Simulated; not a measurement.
## NiPt: the effect of functional

The system is NiPt.

```xyz
2
Lattice="1.3626 0.7867 4.2577 -1.3626 0.7867 4.2577 0.0000 -1.5734 4.2577" Properties=species:S:1:pos:R:3 pbc="T T T"
Pt    0.0000    0.0000    6.3865
Ni    0.0000    0.0000    0.0000
```

The cell comes from a database or a generator and needn't be the stable form of this composition.

The cell isn't the ideal one: volume scaled by 1.02.

Alike in all runs:

* Program: an electronic-structure code
* Task: single point
* Potentials or basis: all-electron LAPW, scalar-relativistic
* Cutoff: 285 eV (chosen from the basis error)
* Basis error allowed: 0.001 eV/atom
* k mesh: 11 × 11 × 11
* Occupations: fermi-dirac, width 0.05 eV
* Spin: collinear spin, ferromagnetic start
* Starting moments: [0.0, 1.0] μB

Question: One run gave: pressure -11.3 GPa; moment 1.04 μB. Which functional did it use?
A. LDA
B. PBEsol
C. r2SCAN

Answer: B.

```csv
functional,pressure (GPa),moment (μB)
LDA,-17.1,1.01
PBEsol,-11.3,1.04
r2SCAN,-4.5,1.12
```

Timing: 3 timed runs behind this (inputs of 2 atoms) took 54 to 99 s of wall time each, on 2 threads of Arm Neoverse V1 or Arm Neoverse V2. The hosts were shared, and the program was a development build.
